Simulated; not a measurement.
## YbMn$_{2}$As$_{2}$, a database entry at a rescaled volume

```
As Mn Yb
1.0
     2.13823    3.70351    0.00000
    -2.13823    3.70352    0.00000
     0.00000    0.00000    7.04714
As Mn Yb
2 2 1
Direct
  0.33330 0.33340 0.26000
  0.66670 0.66660 0.74000
  0.33330 0.33340 0.62000
  0.66670 0.66660 0.38000
  0.00000 0.00000 0.00000
```

Method: PBE, no spin polarisation; PAW, plane waves to 420 eV, 5×5×3 (shifted by 0, 0, 0.5 steps) mesh, fermi-dirac occupations (width 0.1 eV), atoms fixed.

**Stress.** The pressure is -16.4 GPa (compression positive), so with the atoms held at these fractions the cell would first shrink; the forces are large, so a full relaxation may end otherwise.
**Forces.** The largest is on As1 (and as large on other atoms): 1.54 eV/Å, components (0.00, 0.00, 1.54). It makes 0° with the line to a nearest neighbour, Mn3 at 2.54 Å, pointing towards it.
**Formation energy.** -0.01 eV an atom against the elements' usual phases (free molecules for gases, crystals otherwise, with no correction for O₂ or N₂), too near zero to call. Relaxing would lower it.
**At the Fermi level.** It is a metal, with about 10 states/eV a cell as the mean within 0.25 eV of the Fermi level, mostly Mn d (87 %).

Origin: a database entry at a rescaled volume. Caveats: no spin polarisation, so a magnetic state may lie lower; the k mesh is coarse if the cell is a metal; atoms or cell far from equilibrium; f levels without a U or exact exchange are poorly placed.

Time and hardware: the run behind this (5 atoms in its input) took 57 s of wall time on one thread (processor not recorded). The program was a development build.
